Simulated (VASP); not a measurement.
Crystal: BiPt.

```
CELL_PARAMETERS angstrom
4.31500 0.00000 0.00000
-2.15750 3.73690 0.00000
0.00000 0.00000 5.49000
ATOMIC_POSITIONS crystal
Bi 0.33333 0.66667 0.25000
Bi 0.66667 0.33333 0.75000
Pt 0.00000 0.00000 0.00000
Pt 0.00000 0.00000 0.50000
```

* Program: VASP 6.6.1
* Task: relaxation of cell and atoms
* Functional: PBE
* Potentials or basis: VASP PAW PBE potentials, release 64 (Bi_d, Pt)
* Cutoff: 600 eV
* k mesh: 6 × 6 × 4
* Occupations: gaussian, width 0.1 eV
* Spin: no spin polarisation

At the start: pressure 8.3 GPa; volume 22.13 Å³/atom.

Question: Where does the relaxation end?

Answer: Over 5 steps the energy falls by 36.3 meV/atom and the volume is 23.60 Å³/atom (+6.7 %); space group P6_3/mmc (No. 194, to 0.05 Å).

The path:
```tsv
step	energy change (eV)	largest force (eV/Å)	pressure (GPa)	volume (Å³)
1	0.0000	0.0000	8.34	88.52
2	0.1214	0.0000	-8.08	104.13
3	-0.1451	0.0000	-0.18	94.69
4	-0.1452	0.0000	-0.03	94.54
5	-0.1451	0.0000	0.12	94.42
```

Final structure:
```
Bi Pt
1.0
     4.40674    0.00000    0.00000
    -2.20337    3.81635    0.00000
     0.00000    0.00000    5.61405
Bi Pt
2 2
Direct
  0.33333 0.66667 0.25000
  0.66667 0.33333 0.75000
  0.00000 0.00000 0.00000
  0.00000 0.00000 0.50000
```

Run time: the PBE cell relaxation behind this (4 atoms in its input) needed 3 min on one MPI rank of Intel Xeon 6975P-C (Granite Rapids). Command: `mpirun -np 1 vasp_std > vasp.out`. The host was shared with other jobs.
